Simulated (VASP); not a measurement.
A run of VASP 6.6.1 is set up as follows.

POSCAR

```
SrTe
1.0
    4.1680915706      0.0000000000      0.0000000000
    0.0000000000      4.1680915706      0.0000000000
    0.0000000000      0.0000000000      4.1680915706
Sr Te
1 1
Direct
    0.0000000000      0.0000000000      0.0000000000
    0.5000000000      0.5000000000      0.5000000000
```

File INCAR.step1:

```
ALGO     = Normal         # electronic algorithm
EDIFF    = 1E-4           # SCF threshold, eV
ENCUT    = 520            # plane-wave cutoff, eV
GGA      = PE             # functional
ISMEAR   = -1             # smearing method
LASPH    = True           # aspherical terms in the spheres
LCHARG   = False          # write CHGCAR
LREAL    = False          # projectors in reciprocal space
LWAVE    = True           # write WAVECAR
NBANDS   = 15             # bands
NELM     = 60             # most SCF steps
PREC     = Accurate       # precision mode
SIGMA    = 0.01           # smearing width, eV
```

Contents of INCAR.step2:

```
ALGO     = Normal         # electronic algorithm
EDIFF    = 1E-8           # SCF threshold, eV
ENCUT    = 520            # plane-wave cutoff, eV
ISIF     = 2              # what is computed and relaxed
ISMEAR   = -1             # smearing method
ISTART   = 1            
LASPH    = True           # aspherical terms in the spheres
LCHARG   = False          # write CHGCAR
LEFG     = True         
LMIXTAU  = True         
LREAL    = False          # projectors in reciprocal space
LWAVE    = False          # write WAVECAR
METAGGA  = R2SCAN         # meta-GGA
NBANDS   = 15             # bands
NELM     = 60             # most SCF steps
PREC     = Accurate       # precision mode
SIGMA    = 0.01           # smearing width, eV
```

Contents of KPOINTS:

```
k-points
0
Gamma
  6 6 6
```

Potentials or basis: VASP PAW PBE potentials, release 64 (Sr_sv, Te).

Launch:

```bash
$ cat potpaw_PBE.64/Sr_sv/POTCAR potpaw_PBE.64/Te/POTCAR > POTCAR
$ cp INCAR.step1 INCAR
$ mpirun -np 1 vasp_std > vasp.out
$ cp INCAR.step2 INCAR
$ mpirun -np 1 vasp_std > vasp.out
```

Q: Predict the pressure.

A: -2.1 GPa.

Q: What does it give for the band gap on the k mesh?

A: 0.99 eV, direct.

Electric field gradients, principal values (V/Å²):
```
atom    Vxx    Vyy    Vzz
1 Sr  0.000  0.000  0.000
2 Te  0.000  0.000  0.000
```

Caveat: the PAW data sets were made with another functional, which shifts forces and pressure a little; spin-orbit coupling is left out, which moves the levels of the heavy elements. A k mesh can miss the band edges.

Timing: the VASP run behind this (2 atoms in its input) took 80 s (wall time) on one MPI rank of AMD EPYC 7R43 (Zen 3). The host was shared with other jobs.
